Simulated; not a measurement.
# Ta: the change of energy above lowest point and pressure with volume scale

Results calculated with an electronic-structure code, not measured. Free energy against uniform scaling of the volume at fixed shape and fractions; periodic cell, basis, potentials, k mesh and filling as listed.

The cell before it is scaled or strained (space group Fm-3m, No. 225):
```
cell vectors (Å)
   0.0000     2.1100     2.1100
   2.1100     0.0000     2.1100
   2.1100     2.1100     0.0000
atoms (fractions of the cell vectors)
Ta  0.00000  0.00000  0.00000
```

Settings of every row: functional PBE; dispersion none; potentials PAW; wave cutoff 550 eV; density cutoff 2200 eV; k mesh 12x12x12; k shift 0x0x0; occupations cold; smearing width 0.1 eV; spin none.

Limits: coarse k mesh, up to 40 meV an atom off; no spin-orbit coupling, which can matter with elements this heavy.

| row | volume scale | V (Å³/atom) | energy above lowest point (meV/atom) | pressure (GPa) |
| --- | --- | --- | --- | --- |
| 1 | 0.9 | 16.909 | 139.8 | 25.76 |
| 2 | 0.925 | 17.379 | 75.8 | 18.03 |
| 3 | 0.95 | 17.848 | 33.1 | 11.3 |
| 4 | 0.975 | 18.318 | ? | ? |
| 5 | 1 | 18.788 | 0 | 0.44 |
| 6 | 1.025 | 19.258 | 5.5 | -4.12 |
| 7 | 1.05 | 19.727 | 23.7 | -8.2 |
| 8 | 1.075 | 20.197 | 53.1 | -11.83 |
| 9 | 1.1 | 20.667 | 92.6 | -15.02 |

Question: what energy above lowest point and pressure should row 4 give?

Worked fit of energy above lowest point. Take u = (V_r/V)^(2/3) − 1 with V_r = 19.023 Å³ an atom, which is twice the finite (Eulerian) strain; such expansions in the strain, on which the Birch-Murnaghan equation of state is built, carry the rest volume and the bulk modulus. The shown rows have u = 0.0817, 0.06211, 0.04342, 0.00832, -0.00815, -0.02394, -0.03914, -0.05376. Least squares give energy above lowest point = 1 − 352.1 × u + 25096 × u² meV/atom; a straight line predicts inner rows, each left out in turn, worse (root mean square 38 against 0.18 meV/atom). The rows lie off it by 0.1, -0.1, 0.1, 0.2, 0.0, -0.1, -0.1, 0.1. Its lowest point lies at u = 0.0070, or V = 18.82 Å³ an atom, and the curvature there gives the bulk modulus at fixed shape and fractions, B = (4/9)(1 + u)² E″(u)/V = 193 GPa. The withheld row has u = 0.0255, so the fit gives 1 − 352.1 × (0.0255) + 25096 × (0.0255)² = 8.3 meV/atom.

The calculation gave 8.6 meV/atom. The fit lies 0.3 meV/atom (3.5 % of the value, 0.21 % of the column's range) below it; its largest miss of a shown row is 0.2 meV/atom.

Worked fit of pressure. Take u = (V_r/V)^(2/3) − 1 with V_r = 19.023 Å³ an atom, which is twice the finite (Eulerian) strain; such expansions in the strain, on which the Birch-Murnaghan equation of state is built, carry the rest volume and the bulk modulus. The shown rows have u = 0.0817, 0.06211, 0.04342, 0.00832, -0.00815, -0.02394, -0.03914, -0.05376. Least squares give pressure = −1.948 + 274.59 × u + 658.5 × u² + 1594 × u³ GPa; a parabola predicts inner rows, each left out in turn, worse (root mean square 0.14 against 0.065 GPa). The rows lie off it by 0.01, 0.00, -0.05, 0.06, 0.02, -0.03, -0.05, 0.03 (root mean square 0.037 GPa). The pressure vanishes at u = 0.0070, or V = 18.83 Å³ an atom, and there the bulk modulus at fixed shape and fractions is B = −V dP/dV = (2/3)(1 + u) dP/du = 191 GPa. The withheld row has u = 0.0255, so the fit gives −1.948 + 274.59 × (0.0255) + 658.5 × (0.0255)² + 1594 × (0.0255)³ = 5.51 GPa.

The calculation gave 5.54 GPa. The fit lies 0.03 GPa (0.074 % of the column's range) below it; its largest miss of a shown row is 0.06 GPa.

Time and hardware: 9 timed runs behind this took 1.7 to 2.5 s of wall time each (median 2.1 s), on one thread of Intel Xeon at 2.3 GHz. The hosts were shared with other jobs. The program was a development build.
